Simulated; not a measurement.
## Calculated gradients around a point defect for CdSe with oxygen replacing Se

Defect: oxygen replacing Se, neutral cell, 48 atoms; a supercell of CdSe (wurtzite type, P6_3mc) built from a COD entry, with the ions relaxed around the defect (PBE).

```xyz
48
Lattice="12.9000 0.0000 0.0000 -4.3000 7.4478 0.0000 0.0000 0.0000 14.0400" Properties=species:S:1:pos:R:3 pbc="T T T"
Cd    0.0097    2.4872    0.4215
Cd   -0.0015    2.4794    7.1313
Cd   -2.1660    6.1944    0.0877
Cd   -2.1249    6.2242    6.9812
Cd    4.3106    2.4908    0.0532
Cd    4.2542    2.4742    7.0010
Cd    2.1592    6.2131    0.0304
Cd    2.1056    6.1678    7.0103
Cd    8.5822    2.4926    0.0556
Cd    8.6356    2.4576    7.0087
Cd    6.4572    6.1962    0.0221
Cd    6.4658    6.2664    7.0258
Cd    1.8798    1.3954    3.3963
Cd    2.1385    1.2355   10.6667
Cd   -0.0181    4.6429    3.4043
Cd   -0.0168    4.9543   10.6591
Cd    6.3910    1.1805    3.5340
Cd    6.4449    1.2416   10.5165
Cd    4.3565    5.0363    3.5276
Cd    4.3014    4.9648   10.5151
Cd   11.0459    1.4268    3.3940
Cd   10.7603    1.2541   10.6768
Cd    8.6064    4.9339    3.5184
Cd    8.6175    4.9679   10.5053
O     0.0114    2.4881    2.6804
Se    0.0019    2.4803    9.7489
Se   -2.1220    6.2187    2.7250
Se   -2.1149    6.2296    9.6625
Se    4.2298    2.5066    2.6965
Se    4.2648    2.4648    9.6651
Se    2.0945    6.1149    2.6722
Se    2.1127    6.1845    9.6722
Se    8.6403    2.4229    2.7000
Se    8.6277    2.4605    9.6688
Se    6.5172    6.3066    2.6675
Se    6.4546    6.2462    9.6809
Se    2.0925    1.2645    6.0669
Se    2.0943    1.2658   13.3248
Se   -0.0161    4.9007    6.0714
Se   -0.0093    4.8998   13.3156
Se    6.4393    1.2301    6.1782
Se    6.4457    1.2428   13.1765
Se    4.3159    4.9850    6.1753
Se    4.3060    4.9680   13.1698
Se   10.8050    1.2797    6.0603
Se   10.8092    1.2875   13.3261
Se    8.5968    4.9614    6.1754
Se    8.6076    4.9609   13.1617
```

Atoms are numbered from 1 in the order listed; like atoms form one site, named after its first atom.

The defect sits at fractional position (0.1122, 0.3341, 0.1909).

Computed with an electronic-structure code: DFT, PBE, plane waves and PAW, scalar-relativistic, 420 eV cutoff, Γ-centred 2×3×2 k-points, Fermi–Dirac smearing 0.01 eV.

C_Q = eQV_zz/h, which is 24.18 MHz for Q = 1 b and V_zz = 10²¹ V/m²; η = (V_xx − V_yy)/V_zz.

Moments used: Q(17O) = -25.58 mb. A dash for C_Q marks nuclei without such a moment.

The last gradient column comes from a run on the pure host: its own cell of 4 atoms at the same lattice, PBE, 9×9×5 k-points, ions relaxed with PBE. Small differences can come from the two k-meshes.

(1) What gradients do the nuclei at and around the defect feel?

## Answers

(1) The run is not spin-polarised.

| site | atoms alike | distance (Å) | to the next image (Å) | V_zz (10²¹ V/m²) | η | C_Q (MHz) | V_zz (η) in the pure host |
| --- | --- | --- | --- | --- | --- | --- | --- |
| O | 1 | 0.00 | 8.60 | 0.66 | 0.54 | -0.410 | Se 0.29 (0.00) |
| Cd1 | 1 | 2.26 | 8.89 | -3.27 | 0.09 | – | 0.079 (0.00) |
| Cd21 | 1 | 2.26 | 8.88 | -3.95 | 0.18 | – | 0.079 (0.00) |
| Cd15 | 1 | 2.27 | 6.84 | -3.57 | 0.59 | – | 0.079 (0.00) |
| Cd13 | 1 | 2.28 | 6.84 | -3.51 | 0.58 | – | 0.079 (0.00) |
| Se37 | 1 | 4.16 | 7.43 | 4.16 | 0.52 | – | 0.29 (0.00) |
| Se39 | 1 | 4.16 | 7.42 | 4.35 | 0.52 | – | 0.29 (0.00) |
| Se45 | 1 | 4.16 | 9.55 | 4.46 | 0.53 | – | 0.29 (0.00) |
| Se38 | 1 | 4.17 | 7.43 | 5.20 | 0.50 | – | 0.29 (0.00) |
| Se46 | 1 | 4.17 | 9.55 | 5.33 | 0.44 | – | 0.29 (0.00) |
| Se40 | 1 | 4.17 | 7.43 | 5.17 | 0.51 | – | 0.29 (0.00) |
| Se31 | 1 | 4.18 | 7.44 | 4.25 | 0.30 | – | 0.29 (0.00) |
| Se27 | 1 | 4.30 | 4.30 | 7.84 | 0.43 | – | 0.29 (0.00) |
| Se36 | 1 | 8.20 | 8.24 | 1.03 | 0.50 | – | 0.29 (0.00) |
| Cd18 | 1 | 9.02 | 9.03 | 1.20 | 0.47 | – | 0.079 (0.00) |

The nearest sites are listed, then the nearest (where missing) and the farthest of each element, and those where the tensor moves most: 15 of 48 sites, with |V_zz| up to 4.99 on the others.

Against the pure host, among the host's own atoms, the gradient tensor moves most on Se27 at 4.30 Å, by 7.99 along its most changed direction (V_zz from 0.29 to 7.84, now along another axis); on Cd18, the farthest listed (9.02 Å), it moves by 1.12. On Cd21, Cd15, Cd13, Se31 and Se27 the largest value lies along another axis than in the host, so the two V_zz can't be compared directly. On Cd1 the defect's part outweighs the host's, and V_zz turns sign along the same axis.

The impurity has 4 Cd at 2.26–2.28 Å.

The defect repeats with the cell of 48 atoms, so it feels its images. Se27, Se36 and Cd18 lie about as near to a second image as to the first, so V_zz and η there (zeros too) aren't those beside a lone defect. The shape of the repeated cell lowers the symmetry of the defect's site from 3m to 1, so η and the spread among like neighbours partly reflect the cell. Without spin–orbit coupling (the program notes it for Cd) the gradients can shift by some per cent, and by up to a factor of two as the program warns. With a gap of 0.4 eV on this mesh, small gradients can still move by 0.1 × 10²¹ V/m² or more as the k-mesh gets denser.

Of two timed runs behind this (inputs of 4 to 48 atoms), the shorter needed 80 s of wall time and the longer 6.1 min, on 1 to 4 threads of AMD EPYC 9R45 (Zen 5) or Arm Neoverse N1. Launch command of the longer: `dft run input.yaml --threads 4 --pin off --max-ram 10240MiB --backend cpu --events-out ev --progress --plain --runs-dir out`. The machines were shared, and the program was a development build.
